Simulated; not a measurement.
Debugging a scan of the Hubbard U of MnSe, space group Fm-3m (the DFT code, driven from Python).

`run_plus_u.py`
```python
"""DFT+U scan for MnSe."""

import dft as az
import numpy as np
import pandas as pd


def count_gap(report):
    # lowest empty less highest filled band, counting bands; zero where they overlap
    return max(report.get("gap_by_band_count_ev") or 0.0, 0.0)

crystal = (
    az.Lattice.of((0.0, 2.72, 2.72), (2.72, 0.0, 2.72), (2.72, 2.72, 0.0))
    .atom("Mn", (0.0, 0.0, 0.0))
    .atom("Se", (0.5, 0.5, 0.5))
    .moments(Mn=2.8)
)

calc = (
    crystal.calculation()
    .basis(16 * az.Ha)
    .kpoints(density=4.5)  # the mesh must be finer for metals
    .spin(az.SpinTreatment.COLLINEAR)
    .functional("lda")
    .occupations("fermi_dirac", width=0.15)  # smearing steadies the SCF of a metal
    .scf(tolerance=1e-10)
    .band_table()  # levels at the mesh points
)
rows = []
for u in [0.0, 2.0, 4.0, 6.0]:
    report = calc.hubbard("Mn", "d", u_eff=u).run(threads=1, pin="off").report
    shell = report["hubbard"]["n_scf"]
    rows.append((u, count_gap(report), sum(shell) / len(shell), max(abs(m) for m in report["site_moments_mub"]), report.n_iterations))
print(pd.DataFrame(rows, columns=["U_eff eV", "gap by band count eV", "Mn d occupation (projector)", "largest moment muB", "iterations"]).round(4).to_string(index=False))
```

Running `python run_plus_u.py` prints:
```text
Traceback (most recent call last):
  File "run_plus_u.py", line 33, in <module>
    rows.append((u, count_gap(report), sum(shell) / len(shell), max(abs(m) for m in report["site_moments_mub"]), report.n_iterations))
                                                                                                                 ^^^^^^^^^^^^^^^^^^^
AttributeError: 'dict' object has no attribute 'n_iterations'
```

What is wrong, and how is it mended?

The fault: the report is a dict and is read by key. The change:

```diff
--- before
+++ after
@@ -32,3 +32,3 @@
     shell = report["hubbard"]["n_scf"]
-    rows.append((u, count_gap(report), sum(shell) / len(shell), max(abs(m) for m in report["site_moments_mub"]), report.n_iterations))
+    rows.append((u, count_gap(report), sum(shell) / len(shell), max(abs(m) for m in report["site_moments_mub"]), report["n_iterations"]))
 print(pd.DataFrame(rows, columns=["U_eff eV", "gap by band count eV", "Mn d occupation (projector)", "largest moment muB", "iterations"]).round(4).to_string(index=False))
```

With that change:

```console
$ python run_plus_u.py
 U_eff eV  gap by band count eV  Mn d occupation (projector)  largest moment muB  iterations
      0.0                0.0000                       5.5132              4.0987          14
      2.0                0.0000                       5.3596              4.4201          15
      4.0                0.1294                       5.2737              4.5293          14
      6.0                0.2080                       5.2182              4.5870          14
```

Notes:
- Other magnetic orders than the one started from may lie lower.
- A gap by band count of zero or less means overlapping bands, a metal.
- With one magnetic atom the cell can hold only ferromagnetic order.
- Of the deposited cell: the entry's cell lengths or inner coordinates differ somewhat from later room-temperature determinations.
- The structure is a deposited one; some such entries were measured under pressure or heat, so a shift against it needn't be the functional's error alone.
- Gaps and levels are Kohn-Sham values on a finite set of k-points, without spin-orbit coupling.
- Shell occupations and the effect of U depend on the projectors; a run with no .spin step is spin-unpolarised, and each U may end in a state that isn't the lowest.
- Wall time of the script: 24 s on 1 thread of Arm Neoverse V2, on a shared host, peak memory 0.51 GiB.
